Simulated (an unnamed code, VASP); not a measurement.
# SnS2 in VASP and in the unnamed code

```
Sn S
1.0
     3.65118    0.00000    0.00000
    -1.82559    3.16201    0.00000
     0.00000    0.00000   12.25613
Sn S
2 4
Direct
  0.66667 0.33333 0.12501
  0.33333 0.66667 0.62501
  0.00000 0.00000 0.50659
  0.00000 0.00000 0.00659
  0.33333 0.66667 0.24340
  0.66667 0.33333 0.74340
```

Change from the starting cell: volume scaled by 0.98.

Alike in both runs: task single point; functional PBEsol; k mesh 8 × 8 × 3; occupations fermi-dirac, width 0.05 eV; no spin polarisation.

```csv
,VASP,unnamed code
version,VASP 6.6.1,unnamed code
potentials or method,"VASP PAW PBE potentials, release 64 (Sn_d, S)",unnamed-code PAW
plane-wave cutoff (eV),520,420
valence electrons in the cell,52,52
```

```tsv
	VASP	unnamed code	unnamed code less VASP
gap on the k mesh at the Fermi level (eV)	1.37	1.36	-0.010
least direct gap on the mesh (eV)	1.58	1.58	-0.001
pressure (GPa)	0.9	1.0	+0.07
largest component of the traceless stress (GPa)	0.56	0.54	-0.020
rms of the force components (eV/Å)	0.118	0.118	0.0000
```

Atom by atom the forces differ by 0.000 eV/Å (rms over components). The functional is the same, so the differences come from potentials, cutoffs and numerics.

Caveats: spin-orbit coupling is left out, which moves the levels of the heavy elements; this functional lacks dispersion, which binds the layers, so the pressure and a relaxed spacing across them are unreliable; the PAW data sets were made with another functional, which shifts forces and pressure a little (VASP); an odd mesh through Γ misses points on the zone boundary, where band edges often lie (VASP); odd divisions of the mesh miss points on the zone boundary, where band edges often lie, so the gap on the mesh can be too wide (unnamed code); the PAW data sets come from PBE, with cores solved anew for the run's functional, which leaves a small shift of forces and pressure (unnamed code).

How long it took:

- unnamed code: 7.8 s of wall time on 1 thread of an Intel Xeon at 2.3 GHz, started by `dft run input.yaml --threads 1 --pin off --max-ram 3584MiB --backend cpu --events-out ev --progress --plain --runs-dir out`.

Each run was timed once on a host shared with other jobs, which can slow it. A run may also have computed things that aren't shown. The unnamed code was a development build. These times show the scale of the cost.
